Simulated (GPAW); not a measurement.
Write an ASE script for GPAW 26.7.0 that does the following.

```
Task                : single point
Functional          : PBEsol
Potentials or basis : PAW data sets generated in the run's folder for this functional
Cutoff              : 450 eV
Basis               : pw
k mesh              : 8 × 8 × 1
Occupations         : fermi-dirac, width 0.05 eV
Spin                : no spin polarisation
Maxiter             : 120
Convergence         : default
```

WSeS, a slab with vacuum:

```
CELL_PARAMETERS angstrom
3.24783 0.00000 0.00000
-1.62392 2.81270 0.00000
0.00000 0.00000 22.77338
ATOMIC_POSITIONS crystal
W 0.33333 0.66667 0.45132
W 0.00000 0.00000 0.15055
Se 0.00000 0.00000 0.37720
Se 0.00000 0.00000 0.52538
S 0.33333 0.66667 0.21810
S 0.33333 0.66667 0.08305
```

These files were run (other wordings do the same):

run.py

```python
from ase import Atoms
from ase.dft.bandgap import bandgap
from ase.io import write
from ase.units import GPa
from gpaw import GPAW, PW, setup_paths

setup_paths.insert(0, '.')

atoms = Atoms(['W', 'W', 'Se', 'Se', 'S', 'S'],
              cell=[[3.2478306547, 0.0, 0.0],
                    [-1.6239153274, 2.8127038542, 0.0],
                    [0.0, 0.0, 22.77338267]],
              scaled_positions=[[0.3333333333, 0.6666666667, 0.4513228],
                                [0.0, 0.0, 0.15054715],
                                [0.0, 0.0, 0.37720394],
                                [0.0, 0.0, 0.52538137],
                                [0.3333333333, 0.6666666667, 0.21810246],
                                [0.3333333333, 0.6666666667, 0.08304627]],
              pbc=True)

calc = GPAW(mode=PW(450),
            xc='PBEsol',
            kpts={'size': (8, 8, 1), 'gamma': True},
            occupations={'name': 'fermi-dirac', 'width': 0.05},
            nbands=46,
            maxiter=120,
            txt='gpaw.txt')
atoms.calc = calc
energy = atoms.get_potential_energy()
forces = atoms.get_forces()
stress = atoms.get_stress()
calc.write('gs.gpw')
write('result.traj', atoms)
print(f'Energy: {energy:.6f} eV')
print('Forces (eV/A):')
print(forces.round(4))
print('Stress (GPa):', (stress / GPa).round(3))
print('Fermi level:', round(calc.get_fermi_level(), 4), 'eV')
print(f'Gap: {bandgap(calc)[0]:.4f} eV, direct: {bandgap(calc, direct=True)[0]:.4f} eV')
```

Potentials or basis: PAW data sets generated in the run's folder for this functional, pw.

Run with:

```bash
$ gpaw-setup -f PBEsol S Se W
$ OMP_NUM_THREADS=1 python run.py
```

Results of the run:

```
Largest force          : 0.119 eV/Å
Band gap on the k mesh : 1.23 eV, direct
```

Caveat: the cutoff is short for stress and forces, so pressures can be off by a GPa or more; spin-orbit coupling is left out, which moves the levels of the heavy elements.

Wall time 47 s on 1 thread of Arm Neoverse V2, on a shared host, peak memory 0.22 GiB.
